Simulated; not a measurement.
GaSe (R3m) from a database of computed structures, relaxed with r2SCAN+rVV10. It is trigonal, R3m (No. 160); a = 3.756 Å, c = 24.089 Å in the conventional setting, 24.52 Å³ an atom. Around Ga lie 1 Ga at 2.43 Å and 3 Se at 2.46 Å; around Se lie 3 Ga at 2.46 Å.

The axes x, y and z are those of this cell:
```yaml
crystal:
  lattice:
    - [1.87796, 1.08424, 8.02978]
    - [-1.87796, 1.08424, 8.02978]
    - [0.00000, -2.16848, 8.02978]
  atoms:
    - { symbol: Ga, position: [0.94935, 0.94935, 0.94935] }
    - { symbol: Ga, position: [0.05030, 0.05030, 0.05030] }
    - { symbol: Se, position: [0.23468, 0.23468, 0.23468] }
    - { symbol: Se, position: [0.43167, 0.43167, 0.43167] }
```

Unstrained: The PBE gap is direct at T: 0.955 eV. r2SCAN gives a direct gap of 1.455 eV at T. HSE06 gives a direct gap of 1.841 eV at T. Meshes: PBE 8×8×8, r2SCAN 8×8×8, HSE06 6×6×6. Strains are changes of length per length. After each strain the atoms were relaxed again with r2SCAN+rVV10 within the symmetry that the strain leaves, so tilts or polar shifts that break it weren't tested; points keep the names that they have in the unstrained zone. Spin-unpolarised throughout; all numbers are computed.

(1) Apply isotropic +5.13 % on every length. How far does the gap move, against the unstrained cell?

(2) Apply uniaxial -1.64 % along x, other directions held. How far does the gap move, against the unstrained cell?

(3) Apply biaxial -4.53 % in x and y, z held. How far does the gap move, against the unstrained cell?

(4) Order the strained cells by their HSE06 gap, smallest first.
A. isotropic +5.13 % on every length
B. biaxial -4.53 % in x and y, z held
C. uniaxial -1.64 % along x, other directions held

Answers

(1) PBE: the gap goes from 0.955 to 0.392 eV (-0.563 eV); it turns from direct (T) to indirect ((0.453, -1/2, -0.458) → T); least and direct gap lie within 0.04 eV, so its kind isn't settled. r2SCAN: the gap goes from 1.455 to 0.791 eV (-0.664 eV); it turns from direct (T) to indirect ((0.453, -1/2, -0.458) → T); least and direct gap lie within 0.04 eV, so its kind isn't settled. HSE06: the gap goes from 1.841 to 1.158 eV (-0.683 eV); least and direct gap lie within 0.04 eV, so its kind isn't settled.

(2) PBE: the gap goes from 0.955 to 1.121 eV (+0.166 eV). r2SCAN: the gap goes from 1.455 to 1.520 eV (+0.065 eV); it turns from direct (T) to indirect (T → F [(-1/2, 0, -1/2)]). HSE06: the gap goes from 1.841 to 1.905 eV (+0.064 eV); it turns from direct (T) to indirect (T → L [(0, -1/2, 0)]).

(3) PBE: the gap goes from 0.955 to 1.398 eV (+0.443 eV); it turns from direct (T) to indirect (T → F). r2SCAN: the gap goes from 1.455 to 1.742 eV (+0.287 eV); it turns from direct (T) to indirect (T → F). HSE06: the gap goes from 1.841 to 2.124 eV (+0.283 eV); it turns from direct (T) to indirect (T → L).

(4) A (1.16 eV), C (1.90 eV), B (2.12 eV).

The runs are scalar-relativistic, without spin-orbit coupling.

Where an edge lies off the special points, it is a point of the mesh or the k point where a search put PBE's edge or least direct gap, reused for the other functionals, whose own edges may lie a little apart.

Coordinates of k points refer to the reciprocal vectors of the primitive cell of the runs.

Wall time of the runs with 4 atoms in the input: PBE single point (4 runs), 6.2 to 15 s each; r2SCAN single point (4 runs), 14 to 29 s each; HSE06 single point (4 runs), 4.9 to 7 min each. They ran on 4 threads of Arm Neoverse V1. Launch command: `dft run input.yaml --threads 4 --pin off --max-ram 4608MiB --backend cpu --events-out ev --progress --plain --runs-dir out`. The times give a sense of scale, and aren't a controlled comparison. The hosts were shared, and the program was a development build.
